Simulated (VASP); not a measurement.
# Cs2SnI6 (Fm-3m) in VASP: a series of runs

Aim: see how the results for Cs2SnI6 move with the level of theory and the settings. Levels: BLYP, r2SCAN. Tasks: single point.

Program: VASP 6.6.1. These are calculated values, not measurements. Logs are shortened: lines on timing, memory, paths and dates and some standing lists are left out, and cuts for length are marked.

## 1. The cell of the first run

The structure is cubic, space group Fm-3m (No. 225). Conventional cell: a = 11.628 Å, b = 11.628 Å, c = 11.628 Å, α = 90.00°, β = 90.00°, γ = 90.00°. Cs (site symmetry -43m) has 12 I at 4.11 Å and 4 Sn at 5.03 Å within 5.4 Å. Sn (site symmetry m-3m) has 6 I at 2.87 Å within 3.8 Å. I (site symmetry 4mm) has 1 Sn at 2.87 Å within 3.8 Å.

## 2. Single point, BLYP

The input, INCAR:

```
SYSTEM = Cs2SnI6
PREC     = Accurate       ! precision mode
ENCUT    = 500            ! plane-wave cutoff, eV
EDIFF    = 1E-6           ! SCF threshold, eV
ISMEAR   = 0              ! smearing method
SIGMA    = 0.1            ! smearing width, eV
LREAL    = .False.        ! projectors in reciprocal space
LASPH    = .True.         ! aspherical terms in the spheres
NELM     = 120            ! most SCF steps
ALGO     = Normal         ! electronic algorithm
ISIF     = 2              ! what is computed and relaxed
LWAVE    = .False.        ! write WAVECAR
LCHARG   = .True.         ! write CHGCAR
GGA      = B5             ! functional
ALDAX    = 1.0          
AGGAX    = 1.0          
AGGAC    = 1.0          
ALDAC    = 0.0          
LELF     = .True.         ! ELF
LVHAR    = .True.       
NBANDS   = 47             ! bands
GGA_COMPAT= .False.
```

The input, KPOINTS:

```
regular mesh
0
Gamma
  6 6 6
  0 0 0
```

The input, POSCAR:

```
Cs2SnI6
1.0
    0.0000000000      5.8138000000      5.8138000000
    5.8138000000      0.0000000000      5.8138000000
    5.8138000000      5.8138000000      0.0000000000
Cs Sn I
2 1 6
Direct
    0.2500000000      0.2500000000      0.2500000000
    0.7500000000      0.7500000000      0.7500000000
    0.0000000000      0.0000000000      0.0000000000
    0.7529315345      0.2470684655      0.2470684655
    0.2470684655      0.7529315345      0.2470684655
    0.2470684655      0.7529315345      0.7529315345
    0.7529315345      0.2470684655      0.7529315345
    0.2470684655      0.2470684655      0.7529315345
    0.7529315345      0.7529315345      0.2470684655
```

Potentials or basis: VASP PAW PBE potentials, release 64 (Cs_sv, Sn_d, I).

Run with:

```bash
> cat potpaw_PBE.64/Cs_sv/POTCAR potpaw_PBE.64/Sn_d/POTCAR potpaw_PBE.64/I/POTCAR > POTCAR
> mpirun -np 1 vasp_std > vasp.out
```

OUTCAR:

```text
SYSTEM = Cs2SnI6
   PREC = Accurate
   ENCUT = 500
   EDIFF = 1E-6
   ISMEAR = 0
   LREAL = .False.
   LASPH = .True.
   NELM = 120
   ISIF = 2
   GGA = B5

 ion  position               nearest neighbor table
   1  0.250  0.250  0.250-
   2  0.750  0.750  0.750-
   3  0.000  0.000  0.000-   4 2.87   5 2.87   6 2.87   7 2.87   8 2.87   9 2.87
   4  0.753  0.247  0.247-   3 2.87
   5  0.247  0.753  0.247-   3 2.87
   6  0.247  0.753  0.753-   3 2.87
   7  0.753  0.247  0.753-   3 2.87
   8  0.247  0.247  0.753-   3 2.87
   9  0.753  0.753  0.247-   3 2.87

  LATTYP: Found a face centered cubic cell.
 ALAT       =    11.6276000000

  Lattice vectors:

 A1 = (   0.0000000000,   5.8138000000,   5.8138000000)
 A2 = (   5.8138000000,   0.0000000000,   5.8138000000)
 A3 = (   5.8138000000,   5.8138000000,   0.0000000000)

Analysis of symmetry for initial positions (statically):
=====================================================================
 Subroutine PRICEL returns:
 Original cell was already a primitive cell.

 Routine SETGRP: Setting up the symmetry group for a
 face centered cubic supercell.

 Subroutine GETGRP returns: Found 48 space group operations
 (whereof 48 operations were pure point group operations)
 out of a pool of 48 trial point group operations.

The static configuration has the point symmetry O_h .

Analysis of symmetry for dynamics (positions and initial velocities):
=====================================================================
 Subroutine PRICEL returns:
 Original cell was already a primitive cell.

 Routine SETGRP: Setting up the symmetry group for a
 face centered cubic supercell.

 Subroutine GETGRP returns: Found 48 space group operations
 (whereof 48 operations were pure point group operations)
 out of a pool of 48 trial point group operations.

The dynamic configuration has the point symmetry O_h .

 Subroutine INISYM returns: Found 48 space group operations
 (whereof 48 operations are pure point group operations),
 and found     1 'primitive' translations

----------------------------------------------------------------------------------------

                                     Primitive cell

  volume of cell :     393.0160

  direct lattice vectors                    reciprocal lattice vectors
     0.000000000  5.813800000  5.813800000    -0.086002270  0.086002270  0.086002270
     5.813800000  0.000000000  5.813800000     0.086002270 -0.086002270  0.086002270
     5.813800000  5.813800000  0.000000000     0.086002270  0.086002270 -0.086002270

  length of vectors
     8.221954809  8.221954809  8.221954809     0.148960302  0.148960302  0.148960302

  position of ions in fractional coordinates (direct lattice)
     0.250000000  0.250000000  0.250000000
     0.750000000  0.750000000  0.750000000
     0.000000000  0.000000000  0.000000000
     0.752931535  0.247068465  0.247068465
     0.247068465  0.752931535  0.247068465
     0.247068465  0.752931535  0.752931535
     0.752931535  0.247068465  0.752931535
     0.247068465  0.247068465  0.752931535
     0.752931535  0.752931535  0.247068465

  ion indices of the primitive-cell ions
   primitive index   ion index
                 1           1
                 2           2
                 3           3
                 4           4
                 5           5
                 6           6
                 7           7
                 8           8
                 9           9

----------------------------------------------------------------------------------------

 KPOINTS: regular mesh

Automatic generation of k-mesh.
 Grid dimensions read from file:
 generate k-points for:    6    6    6

 Generating k-lattice:

  Cartesian coordinates                     Fractional coordinates (reciprocal lattice)
    -0.014333712  0.014333712  0.014333712     0.166666667  0.000000000  0.000000000
     0.014333712 -0.014333712  0.014333712     0.000000000  0.166666667  0.000000000
     0.014333712  0.014333712 -0.014333712     0.000000000  0.000000000  0.166666667

  Length of vectors
     0.024826717  0.024826717  0.024826717

  Shift w.r.t. Gamma in fractional coordinates (k-lattice)
     0.000000000  0.000000000  0.000000000

 Subroutine IBZKPT returns following result:
 ===========================================

 Found     16 irreducible k-points:

 Following reciprocal coordinates:
            Coordinates               Weight
  0.000000  0.000000  0.000000      1.000000
  0.166667  0.000000  0.000000      8.000000
  0.333333  0.000000  0.000000      8.000000
  0.500000  0.000000  0.000000      4.000000
  0.166667  0.166667  0.000000      6.000000
  0.333333  0.166667  0.000000     24.000000
[... 8 lines left out ...]
 -0.333333  0.333333  0.166667     24.000000
 -0.333333  0.500000  0.166667     12.000000
   k-points           NKPTS =     16   k-points in BZ     NKDIM =     16   number of bands    NBANDS=     47
   number of dos      NEDOS =    301   number of ions     NIONS =      9
   total plane-waves  NPLWV = 216000
   dimension x,y,z NGX =    60 NGY =   60 NGZ =   60
   dimension x,y,z NGXF=   120 NGYF=  120 NGZF=  120
   ions per type =               2   1   6
   NGX,Y,Z   is equivalent  to a cutoff of  12.13, 12.13, 12.13 a.u.
   NGXF,Y,Z  is equivalent  to a cutoff of  24.26, 24.26, 24.26 a.u.
 SYSTEM =  Cs2SnI6
   PREC   = accura    normal or accurate (medium, high low for compatibility)
   ISTART =      0    job   : 0-new  1-cont  2-samecut
   ICHARG =      2    charge: 1-file 2-atom 10-const
   ISPIN  =      1    spin polarized calculation?
   LNONCOLLINEAR =      F non collinear calculations
   LSORBIT =      F    spin-orbit coupling
   LASPH  =      T    aspherical Exc in radial PAW
   ENCUT  =  500.0 eV  36.75 Ry    6.06 a.u.  14.99 14.99 14.99*2*pi/ulx,y,z
   NELM   =    120;   NELMIN=  2; NELMDL= -5     # of ELM steps
   EDIFF  = 0.1E-05   stopping-criterion for ELM
   LREAL  =      F    real-space projection
   EDIFFG = 0.1E-04   stopping-criterion for IOM
   NSW    =      0    number of steps for IOM
   IBRION =     -1    ionic relax: 0-MD 1-quasi-New 2-CG
   NFREE  =      0    steps in history (QN), initial steepest desc. (CG)
   ISIF   =      2    stress and relaxation
   ISYM   =      2    0-nonsym 1-usesym 2-fastsym
   POTIM  = 0.5000    time-step for ionic-motion
   TEBEG  =    0.0;   TEEND  =   0.0 temperature during run
   PSTRESS=    0.0 pullay stress
   NELECT =      74.0000    total number of electrons
   NUPDOWN=      -1.0000    fix difference up-down
   EMIN   =  10.00;   EMAX   =-10.00  energy-range for DOS
   EFERMI =   0.00;   METHOD = LEGACY
   ISMEAR =     0;   SIGMA  =   0.10  broadening in eV -4-tet -1-fermi 0-gaus
   EFERMI_NEDOS =   21; number of points for ismear=-14 and -15
   IALGO  =     38    algorithm
   IMIX   =      4    mixing-type and parameters
     AMIX     =   0.40;   BMIX     =  1.00
     AMIX_MAG =   1.60;   BMIX_MAG =  1.00
  volume/ion in A,a.u.               =      43.67       294.69
  Fermi-wavevector in a.u.,A,eV,Ry     =   0.938315  1.773158 11.979046  0.880435
  Thomas-Fermi vector in A             =   2.065514
   LORBIT       =      0    0 simple, 1 ext, 2 COOP (PROOUT), +10 PAW based schemes
   GGA     = B5    functional components
   LHFCALC =     F    Hartree Fock is set to
   AEXX    =    0.0000 exact exchange contribution
   IVDW    =     0    specifies the selected vdW correction
   LEPSILON=     F    determine dielectric tensor
   LRPA    =     F    only Hartree local field effects (RPA)
 non-spin polarized calculation
 Gauss-broadening in eV      SIGMA  =   0.10
  energy-cutoff  :      500.00
  volume of cell :      393.02
 maximum number of plane-waves:     10002
   NGX = 29   NGY = 29   NGZ = 29

 number of electron      74.0000001 magnetization

 Free energy of the ion-electron system (eV)
  ---------------------------------------------------
  ext. energy  EPLUGINS =         0.00000000
  ---------------------------------------------------
  free energy    TOTEN  =       -19.20890487 eV

  energy without entropy =      -19.20743660  energy(sigma->0) =      -19.20817073

 E-fermi :   2.4143     XC(G=0):  -7.5170

 val. band max:        2.3248788047   @ k =   0.0000   0.0000   0.0000
 cond. band min:       2.6620763980   @ k =   0.1667   0.0000   0.0000
 fundamental gap:      0.3371975933
 Fermi energy:         2.4142932495

 k-point     1 :       0.0000    0.0000    0.0000
  band No.  band energies     occupation
      1     -19.1359      2.00000
      2     -19.1359      2.00000
      3     -19.0758      2.00000
      4     -19.0758      2.00000
      5     -19.0758      2.00000
      6     -18.1430      2.00000
[... 39 lines left out ...]
     46       7.4656      0.00000
     47       7.4656      0.00000

 k-point     2 :       0.1667    0.0000    0.0000
  band No.  band energies     occupation
      1     -19.1359      2.00000
      2     -19.1359      2.00000
      3     -19.0758      2.00000
      4     -19.0758      2.00000
      5     -19.0758      2.00000
      6     -18.1427      2.00000
[... 39 lines left out ...]
     46       7.6453      0.00000
     47       7.6808      0.00000

 k-point     3 :       0.3333    0.0000    0.0000
  band No.  band energies     occupation
      1     -19.1359      2.00000
      2     -19.1359      2.00000
      3     -19.0758      2.00000
      4     -19.0758      2.00000
      5     -19.0758      2.00000
      6     -18.1419      2.00000
[... 639 lines left out ...]
     46       8.3920      0.00000
     47       8.5419      0.00000

 k-point    16 :      -0.3333    0.5000    0.1667
  band No.  band energies     occupation
      1     -19.1359      2.00000
      2     -19.1359      2.00000
      3     -19.0758      2.00000
      4     -19.0758      2.00000
      5     -19.0758      2.00000
      6     -18.1412      2.00000
[... 39 lines left out ...]
     46       8.5168      0.00000
     47       8.5717      0.00000

------------------------ aborting loop because EDIFF is reached ----------------------------------------

  FORCE on cell =-STRESS in cart. coord.  units (eV):
  Direction    XX          YY          ZZ          XY          YZ          ZX
  --------------------------------------------------------------------------------------
  -------------------------------------------------------------------------------------
  Total        7.6266579      7.6266579      7.6266579      0.0000000      0.0000000      0.0000000
  in kB       31.0909927     31.0909927     31.0909927      0.0000000      0.0000000      0.0000000
  external PRESSURE =      31.0909927 kB  Pullay stress =       0.0000000 kB

 VOLUME and BASIS-vectors are now :
 -----------------------------------------------------------------------------
  energy-cutoff  :      500.00
  volume of cell :      393.02
      direct lattice vectors                 reciprocal lattice vectors
     0.000000000  5.813800000  5.813800000    -0.086002270  0.086002270  0.086002270
     5.813800000  0.000000000  5.813800000     0.086002270 -0.086002270  0.086002270
     5.813800000  5.813800000  0.000000000     0.086002270  0.086002270 -0.086002270

 POSITION                                       TOTAL-FORCE (eV/Angst)
 -----------------------------------------------------------------------------------
      2.90690      2.90690      2.90690        -0.000000      0.000000      0.000000
      8.72070      8.72070      8.72070        -0.000000      0.000000      0.000000
      0.00000      0.00000      0.00000        -0.000000     -0.000000     -0.000000
      2.87281      5.81380      5.81380         0.394428     -0.000000      0.000000
      5.81380      2.87281      5.81380        -0.000000      0.394428      0.000000
      8.75479      5.81380      5.81380        -0.394428     -0.000000      0.000000
      5.81380      8.75479      5.81380        -0.000000     -0.394428      0.000000
      5.81380      5.81380      2.87281        -0.000000     -0.000000      0.394428
      5.81380      5.81380      8.75479        -0.000000     -0.000000     -0.394428
 -----------------------------------------------------------------------------------
    total drift:                                0.000000      0.000000      0.000000

  FREE ENERGIE OF THE ION-ELECTRON SYSTEM (eV)
  ---------------------------------------------------
  free  energy   TOTEN  =       -19.2089048668 eV

  energy  without entropy=      -19.2074366016  energy(sigma->0) =      -19.20817073
```

Run time: 4.9 min. Hardware: 1 thread of Intel Xeon Platinum 8488C (Sapphire Rapids), shared host; peak memory 0.61 GiB.

Results:

```
Free energy   : -19.2089 eV
Pressure      : 3.1 GPa
Largest force : 0.394 eV/Å
```

Forces on the atoms (eV/Å):
```
Cs   0.000  0.000  0.000
Cs   0.000  0.000  0.000
Sn   0.000  0.000  0.000
I    0.394  0.000  0.000
I    0.000  0.394  0.000
I   -0.394  0.000  0.000
I    0.000 -0.394  0.000
I    0.000  0.000  0.394
I    0.000  0.000 -0.394
```

Levels at points of the mesh, in eV from the Fermi level:
| k point | band 33 | band 34 | band 35 | band 36 | band 37 | band 38 | band 39 | band 40 | band 41 | band 42 |
| --- | --- | --- | --- | --- | --- | --- | --- | --- | --- | --- |
| (0.00, 0.00, 0.00) | -0.57 | -0.57 | -0.11 | -0.11 | -0.11 | -0.09 | 3.92 | 3.92 | 3.92 | 4.12 |
| (0.50, 0.00, 0.00) | -0.55 | -0.55 | -0.50 | -0.39 | -0.39 | 0.90 | 3.38 | 4.97 | 4.97 | 5.18 |
| (0.50, 0.50, 0.00) | -1.12 | -0.81 | -0.81 | -0.71 | -0.14 | 1.25 | 4.40 | 4.40 | 4.57 | 5.71 |

Caveat: the PAW data sets were made with another functional, which shifts forces and pressure a little; spin-orbit coupling is left out, which moves the levels of the heavy elements.

(Continued in part 2 of 2.)
